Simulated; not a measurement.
# InRh (Pm-3m): a series of runs

One crystal, InRh, is run at these levels: PBEsol; tasks: band structure, phonons, elastic constants.

Everything below comes from runs of the program. Logs are shortened: lines on timing, memory, paths and dates and some standing lists are left out, and cuts for length are marked.

### 1 Starting point

It takes space group Pm-3m (No. 221, cubic). The conventional cell has a = 3.196 Å, b = 3.196 Å, c = 3.196 Å, α = 90.00°, β = 90.00°, γ = 90.00°. In (site symmetry m-3m) has 8 Rh at 2.77 Å as nearest neighbours. Rh (site symmetry m-3m) is surrounded by 8 In at 2.77 Å.

### 2 Band structure, PBEsol, spin-orbit coupling, no magnetisation

The input, input.yaml:

```yaml
crystal:
  lattice:
    - [3.196, 0.0, 0.0]
    - [0.0, 3.196, 0.0]
    - [0.0, 0.0, 3.196]
  atoms:
    - { symbol: In, position: [0.5, 0.5, 0.5] }
    - { symbol: Rh, position: [0.0, 0.0, 0.0] }
hamiltonian:
  xc: pbesol
  pseudopotentials: { kind: paw_fr }
magnetization:
  noncollinear: true
  spin_orbit: true
kpoints:
  mp_grid: { grid: [8, 8, 8] }
  band_path:
    path:
      - [[0.0, 0.0, 0.0], [0.0, 0.5, 0.0], [0.5, 0.5, 0.0], [0.0, 0.0, 0.0], [0.5, 0.5, 0.5], [0.0, 0.5, 0.0]]
      - [[0.5, 0.5, 0.0], [0.5, 0.5, 0.5]]
    npoints: 14
scf:
  occupations: { method: fermi_dirac, width: 0.05 }
  n_extra_bands: 6
output:
  forces: true
  stress: true
  eigenvalues: true
  fatbands: false
  write_density: true
  write_potential: true
  elf: true
  volumetric_format: npy
```

Potentials or basis: built-in PAW.

Command:

```bash
> dft run input.yaml --threads 2 --pin off --max-ram 5632MiB --backend cpu --events-out ev --progress --plain --runs-dir out
```

What it wrote:

```text
Warning: RAYON_NUM_THREADS=2 ignored (pool sized by the plan → 2); use --threads N
scf.n_extra_bands = 6 over 30 filled bands (N_el = 30.0): the run solves 36 bands
Engine: dft, x86_64-unknown-linux-gnu
Pseudopotentials: kind: paw_fr
Pseudopotential: In, paw_fr, valence charge 13, recommended cutoff 420 eV (normal), In.paw#standard-fr
Pseudopotential: Rh, paw_fr, valence charge 17, recommended cutoff 420 eV (normal), Rh.paw#standard-fr
Functional definition: PBEsol
  exchange = pbesol_x
  correlation = pbesol_c
non-collinear run that drives no moment, with spin-orbit: no starting moment large enough to seed its density (crystal.atoms[].spin), no starting occupations that ask for one, no magnetisation constraint and no magnetic field, so the semilocal B_xc is pinned to zero
Crystal: 2 atoms, lattice volume = 32.645 Å³
Basis set: ecut = 420 eV, 619 PW (Γ), exchange–correlation on 48×48×48 points (8 copies of the dense FFT grid, shifted against one another)
Bands: 36, of which v1, the nominal top of the filled ones, is band 30 counted from 1 (29 counted from 0)
Symmetry: 48 space group operations + 48 with time reversal
Magnetic group: BNS 221.93 (UNI 1595), of the structure as read, at distance tolerance 3.2e-5 Å
k-points: 35 of 512
Projection manifold: j_resolved (fully-relativistic pseudo-atomic orbitals)
Non-local potential: In, projectors of the file, l = 0: 2, l = 1: 4, l = 2: 4, l = 3: 4
Non-local potential: Rh, projectors of the file, l = 0: 3, l = 1: 4, l = 2: 4, l = 3: 2
PAW form: soft (Blöchl's): semilocal exchange-correlation on the pseudo side does not see the compensation charge
PAW frozen core: In, regenerated for the run's functional, and the local potential with it (the file was generated under x = pbe(κ = 0.804, μ = 0.2195149727645171), c = pbe(β = 0.06672455060314922))
PAW frozen core: Rh, regenerated for the run's functional, and the local potential with it (the file was generated under x = pbe(κ = 0.804, μ = 0.2195149727645171), c = pbe(β = 0.06672455060314922))
PAW one-centre angular grid: In, 590 points (default); XC on 64 Gauss nodes
PAW one-centre angular grid: Rh, 590 points (default); XC on 64 Gauss nodes
Initial density: superposition of atomic densities (chi_scale 0.1, normalization cell, long waves kept (reshape's long-wave potential 0.00 eV rms))
Initial wavefunctions: pseudopotential atomic-orbital guess
Functional: x = pbesol(κ = 0.804, μ = 0.12345679012345678), c = pbesol(β = 0.046)
SCF iter   1: F=—  HF=-11869.653621 eV  |F-HF|=—  |Δ(HF+E_count)|=         —  Δρ=1.15e-1  dr2=5.04e0  dr2_m=0.00e0 (ungated)  ethr=3.10e-3  |M|=0.00e0 ∫|m|=0.00e0 μB  |m|>n=0.0e0 m-floor=0.0e0 τ_xc=0.0e0  β_m=0.30  ⟨swp⟩=7.8  Hψ=3042  notcnv=0
preconditioner: auto → none  [metal: Δε(μ)=0.062 eV  Ē_g=12.504 eV  σ=0.050 eV  W_gap=0.28  n_scr=6 (ndim 8)  ℏωp=30.5 eV  f_vac=0.000  D(μ)=1.34/eV (n_scr^D=6)  sad-step TF]
SCF iter   2: F=—  HF=-11868.838854 eV  |F-HF|=—  |Δ(HF+E_count)|=   8.15e-1  Δρ=4.87e-2  dr2=8.44e-1  dr2_m=0.00e0 (ungated)  ethr=3.10e-3  |M|=0.00e0 ∫|m|=0.00e0 μB  |m|>n=0.0e0 m-floor=0.0e0 τ_xc=0.0e0  β_m=0.40  ⟨swp⟩=2.0  Hψ=1011  notcnv=0  defer=16
SCF iter   3: F=—  HF=-11868.673624 eV  |F-HF|=—  |Δ(HF+E_count)|=   1.65e-1  Δρ=1.29e-2  dr2=2.08e-2  dr2_m=0.00e0 (ungated)  ethr=2.81e-3  |M|=0.00e0 ∫|m|=0.00e0 μB  |m|>n=0.0e0 m-floor=0.0e0 τ_xc=0.0e0  β_m=0.65  ⟨swp⟩=2.0  Hψ=881  notcnv=0  defer=16
SCF iter   4: F=—  HF=-11868.687561 eV  |F-HF|=—  |Δ(HF+E_count)|=   1.39e-2  Δρ=5.20e-3  dr2=1.39e-2  dr2_m=0.00e0 (ungated)  ethr=6.94e-5  |M|=0.00e0 ∫|m|=0.00e0 μB  |m|>n=0.0e0 m-floor=0.0e0 τ_xc=0.0e0  β_m=0.55  ⟨swp⟩=2.0  Hψ=1362  notcnv=0  defer=28
SCF iter   5: F=—  HF=-11868.684317 eV  |F-HF|=—  |Δ(HF+E_count)|=   3.24e-3  Δρ=8.83e-4  dr2=3.06e-4  dr2_m=0.00e0 (ungated)  ethr=4.63e-5  |M|=0.00e0 ∫|m|=0.00e0 μB  |m|>n=0.0e0 m-floor=0.0e0 τ_xc=0.0e0  β_m=0.77  ⟨swp⟩=2.2  Hψ=1045  notcnv=0  defer=28
SCF iter   6: F=—  HF=-11868.684234 eV  |F-HF|=—  |Δ(HF+E_count)|=   8.36e-5  Δρ=1.08e-4  dr2=1.46e-6  dr2_m=0.00e0 (ungated)  ethr=1.02e-6  |M|=0.00e0 ∫|m|=0.00e0 μB  |m|>n=0.0e0 m-floor=0.0e0 τ_xc=0.0e0  β_m=0.78  ⟨swp⟩=2.1  Hψ=816  notcnv=0  defer=28
SCF iter   7: F=—  HF=-11868.684230 eV  |F-HF|=—  |Δ(HF+E_count)|=   3.83e-6  Δρ=2.69e-5  dr2=2.35e-7  dr2_m=0.00e0 (ungated)  ethr=3.33e-10  |M|=0.00e0 ∫|m|=0.00e0 μB  |m|>n=0.0e0 m-floor=0.0e0 τ_xc=0.0e0  β_m=0.79  ⟨swp⟩=11.2  Hψ=5148  notcnv=0
SCF iter   8: F=-11868.684230 eV  HF=-11868.684230 eV  |F-HF|=7.00e-10  |Δ(HF+E_count)|=   4.83e-8  Δρ=3.27e-6  dr2=1.64e-9  dr2_m=0.00e0 (ungated)  ethr=3.33e-10  |M|=0.00e0 ∫|m|=0.00e0 μB  |m|>n=0.0e0 m-floor=0.0e0 τ_xc=0.0e0  ⟨swp⟩=7.4  Hψ=3628  notcnv=0
SCF 1 converged in 8 iterations: F = -11868.684230 eV  dr2 = 1.64e-9
NSCF: frozen V_eff on 86 k-points
SCF converged after 8 iterations
Magnetization: |M| = 0.0000 μB,  M = (+0.0000, +0.0000, +0.0000) μB
Absolute magnetization: 0.0000 μB (∫|m|)
  site 0: m = (+0.0000, +0.0000, +0.0000) μB, |m| = 0.0000 μB  (R = 1.14 Å)
  site 1: m = (+0.0000, +0.0000, +0.0000) μB, |m| = 0.0000 μB  (R = 1.14 Å)
Free energy (F): -11868.684230 eV
Harris-Foulkes:  -11868.684230 eV  (|F-HF|=7.00e-10)
Internal energy: -11868.673659 eV  (E = F + TS)
E sigma→0 (E₀):  -11868.678944 eV
Entropy (-TS):   -0.010571 eV (-5.286 meV/atom)
Fermi energy:    18.068553 eV
--- Per-component energies (eV) ---
  E_band       = -77.615745
  E_kinetic    = 823.005299
  E_local      = -2618.756116  (includes V_loc(G=0)·N_el)
  E_nonlocal   = 727.546809
  E_hartree    = 974.958923
  E_xc         = -435.319909
  E_vxc        = -379.571579  (∫ρ·V_xc dr)
  E_paw        = -7614.700244  (= ΣΔE_a)
  E_vpaw       = -579.759549  (= ΣTr[D̂ρ^β])
  E_aug_tail   = 0.000849  (compensation charges beyond the density's cutoff)
  E_ewald      = -3725.926164
  E_core_change = 0.516894  (= ΣΔE_core)
  E_smearing   = -0.010571  (= −TS)
  E_closure    = -0.000000  (closes the sum)
  Σ components = -11868.684230   (vs F -11868.684230, Δ=0.00e0)
--- Forces (eV/Å), atoms counted from 1 ---
  atom   1  In     0.00000000    -0.00000000    -0.00000000
  atom   2  Rh     0.00000000     0.00000000    -0.00000000
  max |Σ_I F_I| component: 1.58e-29 eV/Å
--- Stress (GPa, compression-positive) ---
       -1.177880      -0.000000       0.000000
       -0.000000      -1.177880      -0.000000
        0.000000       0.000000      -1.177880
  P = ⅓ Tr σ = -1.1779 GPa (-11.779 kbar)
--- Band table (eV; the first three rows and the last of 35) ---
  k-point 0: bands = ["-60.0473", "-60.0473", "-30.7046", "-30.7046", "-26.7850", "-26.7850", "-26.7850", "-26.7850", "2.8519", "2.8519", "2.8519", "2.8519", "3.7323", "3.7323", "3.7323", "3.7323", "3.9782", "3.9782", "7.5509", "7.5509", "14.6347", "14.6347", "14.6347", "14.6347", "16.7436", "16.7436", "16.7436", "16.7436", "16.9981", "16.9981", "22.0552", "22.0552", "22.8499", "22.8499", "22.8499", "22.8499"]
  k-point 1: bands = ["-60.0468", "-60.0468", "-30.7069", "-30.7069", "-26.7922", "-26.7922", "-26.7842", "-26.7842", "2.8590", "2.8590", "2.8882", "2.8882", "3.7352", "3.7352", "3.7421", "3.7421", "3.9685", "3.9685", "7.8186", "7.8186", "14.6319", "14.6319", "14.6604", "14.6604", "16.4636", "16.4636", "16.5842", "16.5842", "16.8696", "16.8696", "21.1723", "21.1723", "22.9700", "22.9700", "23.4494", "23.4494"]
  k-point 2: bands = ["-60.0454", "-60.0454", "-30.7124", "-30.7124", "-26.8096", "-26.8096", "-26.7824", "-26.7824", "2.8756", "2.8756", "2.9605", "2.9605", "3.7390", "3.7390", "3.7807", "3.7807", "3.9496", "3.9496", "8.6137", "8.6137", "14.4680", "14.4680", "14.6243", "14.6243", "15.9103", "15.9103", "16.0890", "16.0890", "16.7871", "16.7871", "19.1917", "19.1917", "24.4468", "24.4468", "24.9720", "24.9720"]
  k-point 34: bands = ["-60.0362", "-60.0362", "-30.7480", "-30.7480", "-26.8459", "-26.8459", "-26.8459", "-26.8459", "2.9641", "2.9641", "2.9641", "2.9641", "3.6273", "3.6273", "4.0918", "4.0918", "4.0918", "4.0918", "13.1862", "13.1862", "13.2562", "13.2562", "13.2562", "13.2562", "17.5839", "17.5839", "17.5839", "17.5839", "18.3053", "18.3053", "22.0555", "22.0555", "22.4398", "22.4398", "22.4398", "22.4398"]
```

Wall time 16 s (2 threads of AMD EPYC 7R43 (Zen 3), shared host); peak memory 0.53 GiB.

Results:

| Property | Result |
| --- | --- |
| Free energy | -11868.6842 eV |
| Pressure | -1.2 GPa |
| Band gap on the k mesh | none (metal or under the smearing width) |

Levels at the corners of the path, in eV from the Fermi level:
```
point  band 27  band 28  band 29  band 30  band 31  band 32  band 33  band 34
    Γ    -1.32    -1.32    -1.07    -1.07     3.99     3.99     4.78     4.78
    X    -2.56    -2.56    -1.35    -1.35     0.03     0.03    10.11    10.11
    M    -1.87    -1.87    -1.76    -1.76    -0.54    -0.54     2.92     2.92
    Γ    -1.32    -1.32    -1.07    -1.07     3.99     3.99     4.78     4.78
    R    -0.48    -0.48     0.24     0.24     3.99     3.99     4.37     4.37
    X    -2.56    -2.56    -1.35    -1.35     0.03     0.03    10.11    10.11
    M    -1.87    -1.87    -1.76    -1.76    -0.54    -0.54     2.92     2.92
    R    -0.48    -0.48     0.24     0.24     3.99     3.99     4.37     4.37
```

Caveat: the PAW data sets come from PBE, with cores solved anew for the run's functional, which leaves a small shift of forces and pressure.

(Continued in part 2 of 2.)
